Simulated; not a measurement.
**CdTe: response to strain**

Aim: deform CdTe (equal xy, yz and zx engineering shear strains of -2 %) and compute stress, forces and field gradients with LAPW, PAW and all-electron datasets made for the crystal.

Computed with an electronic-structure code (DFT PBEsol, scalar-relativistic, unless a step's input says otherwise).

**1. The system as given**

It takes space group P6_3mc (No. 186, hexagonal). The conventional cell has a = 4.633 Å, b = 4.633 Å, c = 7.602 Å, α = 90.00°, β = 90.00°, γ = 120.00°. Cd (site symmetry 3m) is surrounded by 4 Te at 2.84 to 2.85 Å. Te (site symmetry 3m) has 4 Cd at 2.84 to 2.85 Å as nearest neighbours.

Structure file:

```cif
data_structure
_symmetry_space_group_name_H-M 'P6_3mc'
_symmetry_Int_Tables_number 186
_cell_length_a 4.6333
_cell_length_b 4.6333
_cell_length_c 7.6024
_cell_angle_alpha 90.000
_cell_angle_beta 90.000
_cell_angle_gamma 120.000
_cell_volume 141.34
loop_
_atom_site_label
_atom_site_type_symbol
_atom_site_symmetry_multiplicity
_atom_site_Wyckoff_symbol
_atom_site_fract_x
_atom_site_fract_y
_atom_site_fract_z
_atom_site_occupancy
Cd1 Cd 2 b 0.33333 0.66667 0.00036 1
Te1 Te 2 b 0.33333 0.66667 0.37464 1
```

The file gives the conventional cell by its symmetry; the runs use the cell typed in the input.

Atoms are numbered in the order of the input: Cd1, Cd2, Te3, Te4.

**2. After the deformation**

Space group P6_3mc before, P1 after.

**3. All-electron LAPW**

Contents of input.yaml:

```yaml
crystal:
  lattice:
    - [4.6332671542, -0.0463326715, -0.0463326715]
    - [-2.3567588477, 4.0356933938, -0.0169589348]
    - [-0.0760243218, -0.0760243218, 7.60243218]
  atoms:
    - { symbol: Cd, position: [0.3333333333, 0.6666666667, 0.00036456] }
    - { symbol: Cd, position: [0.6666666667, 0.3333333333, 0.50036456] }
    - { symbol: Te, position: [0.3333333333, 0.6666666667, 0.37463544] }
    - { symbol: Te, position: [0.6666666667, 0.3333333333, 0.87463544] }
kpoints:
  mp_grid: { grid: [8, 8, 4] }
  band_path:
    path:
      - [0.0, 0.0, 0.0]
      - [0.0, 0.0, 0.5]
      - [-0.5, 0.5, 0.0]
      - [0.0, 0.0, 0.0]
      - [0.0, -0.5, 0.0]
      - [-0.5, 0.0, 0.5]
      - [0.0, 0.0, 0.0]
      - [-0.5, 0.0, 0.0]
      - [0.0, -0.5, 0.5]
    npoints: 5
scf:
  occupations: { method: fermi_dirac, width: 0.01 }
hamiltonian:
  xc: pbesol
  pseudopotentials: { kind: all_electron, lapw: { basis_error: 0.0005 } }
output:
  forces: true
  stress: true
  eigenvalues: true
```

Command:

```sh
> dft run input.yaml --threads 1 --pin off --max-ram 6144MiB --backend cpu --events-out ev --progress --plain --runs-dir out
```

Log, cut to the lines that bear on the results:

```text
LAPW: plane waves up to 8.501 Å⁻¹, error target 5.0e-4 eV per atom; small_component_spin mean_spin; Cd in spheres of 1.406 Å, 20 of its electrons in bands, Dirac shells []; Te in spheres of 1.388 Å, 24 of its electrons in bands, Dirac shells []
[...]
Pseudopotentials: kind: all_electron
Pseudopotential: Cd, LAPW, valence charge 20, Koelling and Harmon's equation, gaussian nucleus
Pseudopotential: Te, LAPW, valence charge 24, Koelling and Harmon's equation, gaussian nucleus
Functional definition: PBEsol
[...]
Crystal: 4 atoms, lattice volume = 141.295 Å³
Basis set: ecut = 275.3648719740926 eV, 1475 PW (Γ), FFT grids on a1+a2, −a1, a3, exchange–correlation at level 2
Bands: 53, of which v1, the nominal top of the filled ones, is band 44 counted from 1 (43 counted from 0)
Symmetry: 1 space group operations
Space group: P1 (ITA 1), of the structure as read, at distance tolerance 5.2e-5 Å
k-points: 132 of 256 (time reversal used)
[...]
SCF iter   1: F=—  HF=-673943.999199 eV  |F-HF|=—  |Δ(HF+E_count)|=         —  Δρ=1.95e-2  dr2=1.11e0  ethr=1.26e-3  ⟨swp⟩=2.0  Hψ=44977  notcnv=0
[...]
the basis was enlarged: its passes take 170.9 KiB over the memory plan, 1 of 1 planned eigensolver slots
[...]
SCF iter   9: F=-673943.520743 eV  HF=-673943.520743 eV  |F-HF|=3.66e-8  |Δ(HF+E_count)|=   1.33e-6  Δρ=4.39e-6  dr2=6.05e-8  ethr=8.03e-10  ⟨swp⟩=3.0  Hψ=21381  notcnv=0
[...]
NSCF: frozen V_eff on 41 k-points
SCF converged after 9 iterations
Free energy (F): -673943.520743 eV
[...]
E sigma→0 (E₀):  -673943.520743 eV
Fermi energy:    8.450557 eV
[...]
--- Forces (eV/Å), atoms counted from 1 ---
  atom   1  Cd     0.14405347     0.06623050     0.00102712
  atom   2  Cd    -0.01716208     0.05993007    -0.00484634
  atom   3  Te     0.04082336    -0.05991320     0.00657478
  atom   4  Te    -0.16769550    -0.06622854    -0.00276744
[...]
--- Stress (GPa, compression-positive) ---
       -1.204273       0.522569       0.342380
        0.522569      -1.216415       0.341611
        0.342380       0.341611      -1.259953
  P = ⅓ Tr σ = -1.2269 GPa (-12.269 kbar)
--- Band table (eV; the first three rows and the last of 132) ---
[...]
```

Run time: 3.6 min. Hardware: 1 thread of Intel Xeon 6975P-C (Granite Rapids), shared host; peak memory 1.5 GiB.

Read from it: pressure -1.23 GPa; gap 0.55 eV, direct at Γ; largest force 0.180 eV/Å.

**4. PAW with frozen cores**

Edit input.yaml of step 3 so:

```diff
@@ -12,14 +12,2 @@
   mp_grid: { grid: [8, 8, 4] }
-  band_path:
-    path:
-      - [0.0, 0.0, 0.0]
-      - [0.0, 0.0, 0.5]
-      - [-0.5, 0.5, 0.0]
-      - [0.0, 0.0, 0.0]
-      - [0.0, -0.5, 0.0]
-      - [-0.5, 0.0, 0.5]
-      - [0.0, 0.0, 0.0]
-      - [-0.5, 0.0, 0.0]
-      - [0.0, -0.5, 0.5]
-    npoints: 5
 scf:
@@ -28,3 +16,3 @@
   xc: pbesol
-  pseudopotentials: { kind: all_electron, lapw: { basis_error: 0.0005 } }
+  pseudopotentials: { kind: paw }
 output:
@@ -33 +21,2 @@
   eigenvalues: true
+  efg: { contact_densities: true }
```

Command:

```sh
> dft run input.yaml --threads 1 --pin off --max-ram 6144MiB --backend cpu --events-out ev --progress --plain --runs-dir out
```

Log, cut to the lines that bear on the results:

```text
Cd, Te: output.efg is read without spin–orbit coupling, which moves field gradients at and beside such atoms by some per cent and up to a factor of two; PAW files take it under magnetization.noncollinear and magnetization.spin_orbit
[...]
Pseudopotentials: kind: paw
Pseudopotential: Cd, paw, valence charge 20, recommended cutoff 420 eV (normal)
Pseudopotential: Te, paw, valence charge 16, recommended cutoff 420 eV (normal)
[... 1 set-up line as earlier in the session ...]
[...]
Crystal: 4 atoms, lattice volume = 141.295 Å³
Basis set: ecut = 420 eV, 2767 PW (Γ), exchange–correlation on 64×64×108 points (8 copies of the dense FFT grid, shifted against one another)
Bands: 44, of which v1, the nominal top of the filled ones, is band 36 counted from 1 (35 counted from 0)
[... 2 set-up lines as earlier in the session ...]
[...]
--- Stress (GPa, compression-positive) ---
       -1.213374       0.522803       0.342560
        0.522803      -1.225536       0.341790
        0.342560       0.341790      -1.269391
  P = ⅓ Tr σ = -1.2361 GPa (-12.361 kbar)
--- PAW observables at the nuclei: V_zz in 10²¹ V/m², potentials from the cell's mean, atoms counted from 1 ---
  atom   1  Cd V_zz =    -1.428188   η = 0.7294   by run symmetry: allowed
            electrostatic potential = -7703.649498 V   contact ρ = 1034392.265125 e/Å³
  atom   2  Cd V_zz =    +0.951142   η = 0.4472   by run symmetry: allowed
            electrostatic potential = -7703.650818 V   contact ρ = 1034392.171535 e/Å³
  atom   3  Te V_zz =    -2.150548   η = 0.4451   by run symmetry: allowed
            electrostatic potential = -8645.706818 V   contact ρ = 1466639.266716 e/Å³
  atom   4  Te V_zz =    -1.379285   η = 0.7300   by run symmetry: allowed
            electrostatic potential = -8645.705944 V   contact ρ = 1466639.261452 e/Å³
--- Band table (eV; the first three rows and the last of 132) ---
[...]
```

Wall time 33 s (1 thread of Intel Xeon 6975P-C (Granite Rapids), shared host); peak memory 0.84 GiB.

This run gives: pressure -1.24 GPa; gap on the k mesh 0.55 eV; largest force 0.180 eV/Å; Vzz Cd1 -1.43 (η = 0.73), Cd2 0.95 (η = 0.45), Te3 -2.15 (η = 0.45), Te4 -1.38 (η = 0.73) (10²¹ V/m²).

**5. All-electron PAW on datasets made for the crystal**

Edit input.yaml of step 4 so:

```diff
@@ -16,3 +16,3 @@
   xc: pbesol
-  pseudopotentials: { kind: paw }
+  pseudopotentials: { kind: all_electron, datasets: crystal }
 output:
```

Command:

```sh
> dft run input.yaml --threads 1 --pin off --max-ram 6144MiB --backend cpu --events-out ev --progress --plain --runs-dir out
```

Log, cut to the lines that bear on the results:

```text
[...]
Cd, Te: output.efg is read without spin–orbit coupling, which moves field gradients at and beside such atoms by some per cent and up to a factor of two; PAW files take it under magnetization.noncollinear and magnetization.spin_orbit
[...]
[... 1 set-up line as earlier in the session ...]
Pseudopotential: Cd, paw, valence charge 20, recommended cutoff 240 eV (normal), Koelling and Harmon's equation, gaussian nucleus
Pseudopotential: Te, paw, valence charge 16, recommended cutoff 240 eV (normal), Koelling and Harmon's equation, gaussian nucleus
[... 1 set-up line as earlier in the session ...]
[...]
Crystal: 4 atoms, lattice volume = 141.295 Å³
Basis set: ecut = 240 eV, 1191 PW (Γ), exchange–correlation on 48×48×80 points (8 copies of the dense FFT grid, shifted against one another)
Bands: 22, of which v1, the nominal top of the filled ones, is band 18 counted from 1 (17 counted from 0)
[...]
--- PAW observables at the nuclei: V_zz in 10²¹ V/m², potentials from the cell's mean, atoms counted from 1 ---
  atom   1  Cd V_zz =    -1.458674   η = 0.7263   by run symmetry: allowed
            electrostatic potential = -7701.683255 V   contact ρ = 1034362.517660 e/Å³
  atom   2  Cd V_zz =    +0.967533   η = 0.4511   by run symmetry: allowed
            electrostatic potential = -7701.684263 V   contact ρ = 1034362.421507 e/Å³
  atom   3  Te V_zz =    -2.130665   η = 0.4463   by run symmetry: allowed
            electrostatic potential = -8643.742296 V   contact ρ = 1466465.139223 e/Å³
  atom   4  Te V_zz =    -1.377040   η = 0.7223   by run symmetry: allowed
            electrostatic potential = -8643.741201 V   contact ρ = 1466465.133246 e/Å³
--- Band table (eV; the first three rows and the last of 132) ---
  k-point 0: bands = ["-2.8922", "-2.5183", "-0.0125", "-0.0039", "0.0018", "0.0394", "0.0448", "0.2113", "0.2133", "0.2416", "0.2423", "0.5439", "3.8595", "7.3600", "7.4152", "8.0527", "8.1070", "8.1772", "8.7239", "9.6789"]
[...]
```

It took 39 s on 1 thread of Intel Xeon 6975P-C (Granite Rapids), shared host; peak memory 1.5 GiB.

Result: pressure -1.23 GPa; gap on the k mesh 0.55 eV; largest force 0.180 eV/Å; Vzz Cd1 -1.46 (η = 0.73), Cd2 0.97 (η = 0.45), Te3 -2.13 (η = 0.45), Te4 -1.38 (η = 0.72) (10²¹ V/m²).

**6. Stress and forces compared**

Stress (GPa, compression positive):

```
          method     xx     yy     zz    yz    xz    xy
            LAPW  -1.20  -1.22  -1.26  0.34  0.34  0.52
             PAW  -1.21  -1.23  -1.27  0.34  0.34  0.52
crystal datasets  -1.20  -1.22  -1.26  0.34  0.34  0.52
```

Forces (eV/Å):

```csv
atom,LAPW x,LAPW y,LAPW z,PAW x,PAW y,PAW z,crystal datasets x,crystal datasets y,crystal datasets z
Cd1,0.144,0.066,0.001,0.144,0.066,0.001,0.144,0.066,0.001
Cd2,-0.017,0.060,-0.005,-0.017,0.060,-0.005,-0.017,0.060,-0.005
Te3,0.041,-0.060,0.007,0.041,-0.060,0.007,0.041,-0.060,0.007
Te4,-0.168,-0.066,-0.003,-0.168,-0.066,-0.003,-0.168,-0.066,-0.003
```

| method | pressure (GPa) | gap on the k mesh (eV) | largest force (eV/Å) | Vzz Cd1 (10²¹ V/m²) | Vzz Cd2 (10²¹ V/m²) | Vzz Te3 (10²¹ V/m²) | SCF cycles, all passes |
| --- | --- | --- | --- | --- | --- | --- | --- |
| LAPW | -1.23 | 0.55 | 0.180 | – | – | – | 9 |
| PAW | -1.24 | 0.55 | 0.180 | -1.43 | 0.95 | -2.15 | 7 |
| crystal datasets | -1.23 | 0.55 | 0.180 | -1.46 | 0.97 | -2.13 | 9 |

**7. Summary of results**

| quantity | value |
| --- | --- |
| pressure | LAPW -1.23, PAW -1.24, crystal datasets -1.23 GPa |
| largest shear or deviatoric stress (LAPW) | 0.52 GPa |

**Reading.** The largest part of the stress beyond the pressure is 0.52 GPa in size, in the xy component; the atoms are carried along and not relaxed. No run of the undeformed cell stands beside it, so the pressure holds what the given cell had before the change. PAW: stress within 0.01 GPa of LAPW, forces within 1 meV/Å. Crystal datasets: stress within 0.01 GPa of LAPW, forces within 1 meV/Å. Spin-orbit coupling is left out, though the cell holds Te; in elements this heavy it can shift bands and gaps by tenths of an eV.

These are semilocal Kohn-Sham gaps, which aren't the measured quantity. Such gaps usually fall short of the measured ones; spin-orbit coupling, left out here, narrows gaps with Te, so the two errors partly cancel.
